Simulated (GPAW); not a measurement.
Input of a GPAW 26.7.0 run:

The input run.py:

```python
from ase import Atoms
from ase.calculators.mixing import SumCalculator
from ase.filters import FrechetCellFilter
from ase.io import write
from ase.optimize import BFGS
from dftd3.ase import DFTD3
from gpaw import GPAW, PW, setup_paths

setup_paths.insert(0, '.')

atoms = Atoms(['Mg', 'O', 'O'],
              cell=[[1.604761016, 0.9265092046, 3.4939788749],
                    [-1.604761016, 0.9265092046, 3.4939788749],
                    [0.0, -1.8530184092, 3.4939788749]],
              scaled_positions=[[0.0, 0.0, 0.0],
                                [0.571214, 0.571214, 0.571214],
                                [0.428786, 0.428786, 0.428786]],
              pbc=True)

calc = GPAW(mode=PW(800),
            xc='PBEsol',
            kpts={'size': (7, 7, 7), 'gamma': True},
            occupations={'name': 'fermi-dirac', 'width': 0.05},
            nbands=21,
            convergence={'density': 1e-05, 'forces': 0.0001},
            maxiter=150,
            txt='gpaw.txt')
atoms.calc = SumCalculator([calc, DFTD3(method='pbesol', damping='d3bj')])
opt = BFGS(FrechetCellFilter(atoms), trajectory='relax.traj', logfile='-')
done = opt.run(fmax=0.02, steps=60)
calc.write('gs.gpw')
write('result.traj', atoms)
print('Converged:', done)
print('Cell:', atoms.cell.cellpar().round(4))
print('Volume:', round(atoms.get_volume(), 4))
print(atoms.get_scaled_positions().round(5))
```

Potentials or basis: PAW data sets generated in the run's folder for this functional, pw.

Command:

```sh
$ gpaw-setup -f PBEsol Mg O
$ OMP_NUM_THREADS=1 python run.py
```

Q: Estimate the band gap on the k mesh.

A: 2.67 eV, direct.

Q: Estimate the relaxed volume.

A: 9.86 Å³/atom.

Step by step:
```
step  energy change (eV)  largest force (eV/Å)  pressure (GPa)  volume (Å³)
   1              0.0000                0.3244           -6.77        31.17
   2             -0.0094                0.0490           -5.73        30.97
   3             -0.0228                0.3847           -2.85        30.38
   4             -0.0291                0.3425           -1.14        29.97
   5             -0.0326                0.0614            0.21        29.60
   6             -0.0328                0.0098            0.08        29.61
   7             -0.0330                0.0487           -0.05        29.62
   8             -0.0332                0.0726           -0.16        29.62
   9             -0.0334                0.0589           -0.16        29.60
  10             -0.0334                0.0213           -0.07        29.58
  11             -0.0334                0.0024           -0.01        29.58
```

Caveat: the real-space grid changes only in steps as the cell moves; an odd mesh through Γ misses points on the zone boundary, where band edges often lie.

Cost: the PBEsol+D3(BJ) cell relaxation behind this (3 atoms in its input) took 6 min (wall time) on one thread of Arm Neoverse V1. The host was shared with other jobs, which can slow a run.
